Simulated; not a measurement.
**Two states of SrCu₂O₃**

```xyz
12
Lattice="1.9821 5.8297 -3.5218 1.9821 -5.8297 0.0000 1.9821 5.8297 3.5218" Properties=species:S:1:pos:R:3 pbc="T T T"
O     1.9821    0.0000    0.0000
O     3.9641    5.8297    0.0000
Cu    1.9821   -1.9331    0.0000
Cu    3.9641    3.8966    0.0000
Cu    1.9821    1.9331    0.0000
Cu    3.9641    7.7629    0.0000
O     1.9821   -3.8488    0.0000
O     3.9641    1.9809    0.0000
O     1.9821    3.8488    0.0000
O     3.9641    9.6785    0.0000
Sr    1.9821    5.8297    1.7609
Sr    1.9821    5.8297   -1.7609
```

The numbers come from plane-wave PAW DFT: r2SCAN, 500 eV, 4×5×4 (shifted by 0.5, 0, 0.5 steps) k points, fermi-dirac occupations (width 0.1 eV). Nothing was relaxed.

State A: Cu3 up, Cu4 down, Cu5 up, Cu6 down (collinear spin). State B: Cu3 up, Cu4 down, Cu5 down, Cu6 up (collinear spin).

Q: Compare the two self-consistent states.

A: State B is lower by 13.9 meV an atom at zero smearing; in free energy at this smearing B lies -13.1 meV an atom from A.

```tsv
state	free energy (meV/atom)	largest moment in a small sphere (μB)	net moment (μB/cell)	gap on mesh (eV)	pressure (GPa)	largest force (eV/Å)
A	13.1	0.52	0.00	0.54	-3.6	0.32
B	0.0	0.52	0.00	1.05	-3.9	0.20
```

Origin: a database entry at a rescaled volume. Caveats: an odd or shifted mesh can miss the band edges, so this level's true gap may be smaller.

Timing: of two timed runs behind this (inputs of 12 atoms), the shorter needed 2.2 min of wall time and the longer 2.6 min, on 2 threads (processor not recorded). The program was a development build.
